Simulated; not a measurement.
Crystal: LaS.

```
CELL_PARAMETERS angstrom
0.00000 2.92700 2.92700
2.92700 0.00000 2.92700
2.92700 2.92700 0.00000
ATOMIC_POSITIONS crystal
La 0.00000 0.00000 0.00000
S 0.50000 0.50000 0.50000
```

Base run:

* Program: an electronic-structure code
* Functional: PBEsol
* Potentials or basis: all-electron LAPW, scalar-relativistic
* Cutoff: 168 eV
* Density cutoff: 673 eV
* Basis error allowed: 0.001 eV/atom
* k mesh: 8 × 8 × 8
* Occupations: fermi-dirac, width 0.05 eV
* Spin: no spin polarisation
* Hubbard terms: La f U = 8 eV

Its results: band gap on the k mesh none (metal or under the smearing width); pressure 0.1 GPa.

The run is repeated on the same cell with these changes: hubbard terms from La f U = 8 eV to La f U = 6 eV. What comes out?

Band gap on the k mesh none (metal or under the smearing width); pressure -0.4 GPa.

Caveats: U is the effective U less J, on atomic orbitals that reach past the spheres; U without spin polarisation on a metal has little footing.

Not every run made on this cell is shown here.

Of two timed runs behind this (inputs of 2 atoms), the shorter took 6.2 s of wall time and the longer 7.3 s, on 2 threads of Arm Neoverse V1. The hosts were shared, so the times are rough. The program was a development build.
